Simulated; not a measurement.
Relaxed structure of CHF3 on the (110) surface of InAs, one molecule per 52.8 Å² (the molecule's atoms stand last):

```yaml
crystal:
  lattice:
    - [8.64386, 0.00000, 0.00000]
    - [0.00000, 6.11213, 0.00000]
    - [0.00000, 0.00000, 26.34809]
  atoms:
    - { symbol: In, position: [0.25000, 0.50000, 0.30363] }
    - { symbol: In, position: [0.75000, 0.50000, 0.30363] }
    - { symbol: As, position: [0.50000, 0.25000, 0.30363] }
    - { symbol: As, position: [0.00000, 0.25000, 0.30363] }
    - { symbol: In, position: [0.50000, 0.00000, 0.38564] }
    - { symbol: In, position: [0.00000, 0.00000, 0.38564] }
    - { symbol: As, position: [0.75000, 0.75000, 0.38564] }
    - { symbol: As, position: [0.25000, 0.75000, 0.38564] }
    - { symbol: In, position: [0.75033, 0.50730, 0.47267] }
    - { symbol: In, position: [0.25013, 0.50845, 0.47283] }
    - { symbol: As, position: [0.00052, 0.25812, 0.46775] }
    - { symbol: As, position: [0.49993, 0.25875, 0.46759] }
    - { symbol: In, position: [0.00304, 0.94341, 0.53476] }
    - { symbol: In, position: [0.49885, 0.94404, 0.53465] }
    - { symbol: As, position: [0.25097, 0.72222, 0.56110] }
    - { symbol: As, position: [0.75094, 0.72834, 0.55971] }
    - { symbol: F, position: [0.47105, 0.21349, 0.62786] }
    - { symbol: C, position: [0.58401, 0.32017, 0.65462] }
    - { symbol: F, position: [0.70581, 0.18319, 0.65887] }
    - { symbol: F, position: [0.52824, 0.36198, 0.70117] }
    - { symbol: H, position: [0.61774, 0.47086, 0.63456] }
```

Method: DFT PBE+D3(BJ), scalar-relativistic, plane waves, PAW. Settings: cutoff 420 eV, Γ-centred mesh 2×3×1 on the computed 21-atom cell, Gaussian smearing of 0.10 eV; no spin polarisation. A dipole correction removes the field between periodic images along c.

The slab and the molecular layer are also computed alone at these places.

Question: How does the adsorption energy per molecule split into interaction and deformation?

Answer: E_ads = -0.256 eV: interaction of the rigid parts -0.257 eV, deformation of the slab +0.007 eV, deformation of the molecule with its lateral interactions -0.006 eV.

Question: How much charge moves across the plane at z = 15.66 Å, midway between slab and molecule?

Answer: No net charge (under 0.01 e); half the integral of |Δρ| is 0.11 e.

Question: How does the density difference (whole less rigid parts, positive where electrons gather), summed over the plane, run along c?

Answer: (z (Å), Δρ (e/Å)): (6.00, 0.000), (6.15, 0.000), (6.44, 0.000), (6.59, 0.001), (6.88, 0.001), (7.03, 0.001), (7.32, 0.001), (7.47, 0.000), (7.76, -0.002), (7.90, -0.002), (8.20, -0.002), (8.34, -0.002), (8.64, 0.000), (8.78, 0.000), (9.08, 0.001), (9.22, 0.001), (9.51, 0.001), (9.66, 0.001), (9.95, 0.000), (10.10, 0.000), (10.39, -0.001), (10.54, -0.001), (10.83, 0.000), (10.98, 0.001), (11.12, 0.003), (11.42, 0.004), (11.56, 0.004), (11.86, 0.001), (12.00, -0.001), (12.30, -0.002), (12.44, -0.003), (12.73, -0.002), (12.88, -0.001), (13.17, 0.002), (13.32, 0.004), (13.61, 0.005), (13.76, 0.004), (14.05, 0.004), (14.20, 0.003), (14.49, -0.003), (14.64, -0.007), (14.93, -0.010), (15.08, -0.007), (15.37, 0.007), (15.52, 0.016), (15.81, 0.027), (15.96, 0.025), (16.10, 0.017), (16.39, -0.001), (16.54, 0.003), (16.83, -0.013), (16.98, -0.016), (17.27, -0.012), (17.42, -0.009), (17.71, -0.007), (17.86, -0.005), (18.15, -0.005), (18.30, -0.004), (18.59, -0.001), (18.74, -0.002), (19.03, -0.002), (19.18, -0.001), (19.47, -0.001), (19.61, 0.000), (19.91, 0.000), (20.05, 0.000), (20.35, 0.000), (20.49, 0.000), (20.79, 0.000), (20.93, 0.000)

Wall times, where recorded: PBE+D3(BJ) cell relaxation (2 atoms), 4.5 s on 8 threads; PBE+D3(BJ) single point (3 runs, 5 to 21 atoms), 5.8 to 40 s each on 4 threads; PBE+D3(BJ) relaxation (5 runs, 5 to 21 atoms), 15 s to 32 min each on 4 threads. They ran on Intel Xeon 6975P-C (Granite Rapids) or Intel Xeon Platinum 8259CL (Skylake/Cascade Lake). Launch command of the longest: `dft run input.yaml --threads 4 --pin off --max-ram 10240MiB --backend cpu --events-out ev --progress --plain --runs-dir out`. Each time covers all that its run computed. The hosts were shared with other jobs. The program was a development build.
